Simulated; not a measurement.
Sensitivity of the gradients in H8PtO6 to the input

Cell: a Materials Project structure (computed, not necessarily an observed phase).

```
CELL_PARAMETERS angstrom
5.61150 0.00000 0.00000
0.84514 5.65906 0.00000
0.20276 0.32789 7.34399
ATOMIC_POSITIONS crystal
H 0.01496 0.98259 0.47005
H 0.15531 0.85031 0.27916
H 0.08431 0.89970 0.01512
H 0.86712 0.18885 0.69900
H 0.86767 0.19220 0.01058
H 0.52462 0.55352 0.48764
H 0.46027 0.43002 0.99671
H 0.39247 0.25662 0.57361
H 0.77634 0.58832 0.09182
H 0.12004 0.40446 0.17790
H 0.57162 0.14531 0.29580
H 0.62616 0.80668 0.38401
H 0.16135 0.47203 0.83889
H 0.87954 0.61683 0.84966
H 0.51285 0.84773 0.64935
H 0.24338 0.94264 0.71728
Pt 0.00377 0.51580 0.49617
Pt 0.51749 0.98025 0.99645
O 0.12126 0.83224 0.42366
O 0.22449 0.84200 0.09260
O 0.89555 0.20384 0.56366
O 0.83235 0.09236 0.91274
O 0.64584 0.67901 0.49912
O 0.34015 0.31851 0.99935
O 0.35636 0.38213 0.47776
O 0.68373 0.64019 0.97660
O 0.95873 0.43935 0.23857
O 0.63395 0.98931 0.24817
O 0.04362 0.59171 0.76682
O 0.41109 0.97272 0.72602
```

Atoms are numbered from 1 in the order listed; like atoms form one site, named after its first atom.

Reference run. Computed with an electronic-structure code: DFT, PBE, plane waves and PAW, scalar-relativistic, 420 eV cutoff, Γ-centred 4×4×3 k-points, Fermi–Dirac smearing 0.02 eV.

Problem. The input is changed as follows: `hamiltonian.hubbard`: not typed → {sites: [{species: Pt, l: d, u_eff: 1.0}], double_counting: amf}. What happens to V_zz (10²¹ V/m²) and η?

Solution. 

| site | atom | V_zz reference | η reference | V_zz changed | η changed |
| --- | --- | --- | --- | --- | --- |
| H8 | 8 | 3.57 | 0.10 | 3.57 | 0.10 |
| H12 | 12 | 0.98 | 0.06 | 0.98 | 0.06 |
| Pt17 | 17 | 10.59 | 0.61 | 10.79 | 0.59 |
| Pt18 | 18 | 20.5 | 0.25 | 20.8 | 0.25 |
| O20 | 20 | -14.02 | 0.56 | -13.94 | 0.56 |
| O21 | 21 | -13.72 | 0.71 | -13.63 | 0.70 |
| O23 | 23 | -8.02 | 0.13 | -7.96 | 0.12 |
| O24 | 24 | -12.68 | 0.70 | -12.58 | 0.70 |
| O25 | 25 | -14.16 | 0.58 | -14.05 | 0.58 |
| O27 | 27 | -15.73 | 0.69 | -15.62 | 0.68 |
| O28 | 28 | -16.07 | 0.52 | -15.96 | 0.52 |
| O30 | 30 | -12.35 | 0.46 | -12.33 | 0.47 |

The largest change of V_zz is on Pt18, from 20.5 to 20.8. In per cent, |V_zz| changes by 0 on H, +2 on Pt, -1 to 0 on O (all sites that start above 0.5). The table leaves out 18 of the 30 sites, with |V_zz| up to 13.72; their tensors move by 0.15 at most along any direction. The statements above cover all sites. SCF iterations: 9 and 12.

On the reference run: The largest force is 0.3 eV/Å, so the atoms aren't at the calculated equilibrium and relaxing them would move these values. Spin–orbit coupling is left out, which by the program's warning shifts gradients at and beside heavy atoms such as Pt by some per cent, and by up to a factor of two. The lattice is static: at room temperature water may turn and average the couplings of its hydrogen.

Cost: of two timed runs behind this (inputs of 30 atoms), the shorter took 43 s of wall time and the longer 50 s, on one thread of Intel Xeon 6975P-C (Granite Rapids). Launch command: `dft run input.yaml --threads 1 --pin off --max-ram 2560MiB --backend cpu --events-out ev --progress --plain --runs-dir out`. The hosts were shared, so the times are rough. The program was a development build.
